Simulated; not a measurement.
**One structure, 3 elements: ZrO2, ZrS2, ZrSe2**

Plane-wave DFT with scalar-relativistic PAW potentials, cutoff 420 eV, Γ-centred meshes chosen by cell and gap, Gaussian smearing with energies taken to zero width. Every cell was relaxed (cell and atoms) in a run of its own, within the symmetry of its start. Functional: PBE+D3(BJ).

All members share space group P-3m1 and the same sites; only the element on one set of sites changes (O, S, Se). Members needn't be the stable form of their composition. Energies over the elements, where given, are against the elements' standard states in the same functional (H₂, N₂, O₂ and halogens uncorrected, Hg as a solid). The first member:

Space group P-3m1 (No. 164). a = 3.263 Å, b = 3.263 Å, c = 4.600 Å, α = 90.00°, β = 90.00°, γ = 120.00°
| atom | site | symmetry | x | y | z |
| --- | --- | --- | --- | --- | --- |
| Zr | 1a | -3m. | 0.0000 | 0.0000 | 0.0000 |
| O | 2d | 3m. | 0.6667 | 0.3333 | 0.7901 |

```csv
compound,V (Å³/atom),a (Å),c (Å),gap on mesh (eV)
ZrO2,14.14,3.263,4.600,3.99
ZrSe2,24.32,3.736,6.036,0.02
```

Problem. Predict the member with S.

Solution. V (Å³/atom) 21.82, a (Å) 3.635, c (Å) 5.721, gap on mesh (eV) 0.66. Interpolating linearly in period between O and Se would give 19.23 Å³/atom (11.9 % too small) and a gap of 2.01 eV. Over the whole series the volume grows at each step down the group; the gap narrows. The p levels of the anion rise down the group and lift the valence band, the usual cause of such narrowing.

Run times: 3 timed runs behind this (PBE+D3(BJ) cell relaxation; inputs of 3 atoms) took 6.3 to 8.8 s of wall time each, on 1 to 2 threads of various Arm Neoverse and Intel Xeon processors. Launch command of the longest: `dft run input.yaml --threads 2 --pin off --max-ram 5120MiB --backend cpu --events-out ev --progress --plain --runs-dir out`. The hosts were shared with other jobs. The program was a development build.
